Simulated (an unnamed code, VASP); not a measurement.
One calculation of Sr3SnO, two programs

```
Sn Sr O
1.0
     5.12000    0.00000    0.00000
     0.00000    5.12000    0.00000
     0.00000    0.00000    5.12000
Sn Sr O
1 3 1
Direct
  0.00000 0.00000 0.00000
  0.50000 0.50000 0.00000
  0.50000 0.00000 0.50000
  0.00000 0.50000 0.50000
  0.50000 0.50000 0.50000
```

Alike in both runs: task relaxation of cell and atoms; functional PBE; dispersion D3(BJ); k mesh 5 × 5 × 5; occupations fermi-dirac, width 0.05 eV; no spin polarisation.

```csv
,VASP,unnamed code
version,VASP 6.6.1,unnamed code
potentials or method,"VASP PAW PBE potentials, release 64 (Sn_d, Sr_sv, O)",unnamed-code PAW
plane-wave cutoff (eV),600,420
valence electrons in the cell,50,50
```

```csv
,VASP,unnamed code,unnamed code less VASP
relaxed volume (Å³/atom),26.77,26.67,-0.095
relaxed cell length with the largest relative difference (Å),5.115,5.109,-0.0061
```

Caveats: pairwise dispersion overbinds metals, which lowers pressure and volume (VASP); the plane-wave basis is chosen anew once the cell has moved, so the energies of steps on either side of that aren't comparable (unnamed code).

Run times:

|  | VASP | unnamed code |
| --- | --- | --- |
| wall time | not given | 14 s |
| run on | 1 core | 2 threads |
| processor | Intel Xeon 6975P-C (Granite Rapids) | Intel Xeon at 2.5 GHz (Skylake/Cascade Lake) |
| launch command | `mpirun -np 1 vasp_std > vasp.out` | `dft run input.yaml --threads 2 --pin off --max-ram 5632MiB --backend cpu --events-out ev --progress --plain --runs-dir out` |

Each run was timed once on a host shared with other jobs, which can slow it. The unnamed code's time covers its whole relaxation, of 4 steps. The unnamed code was a development build. These times show the scale of the cost.
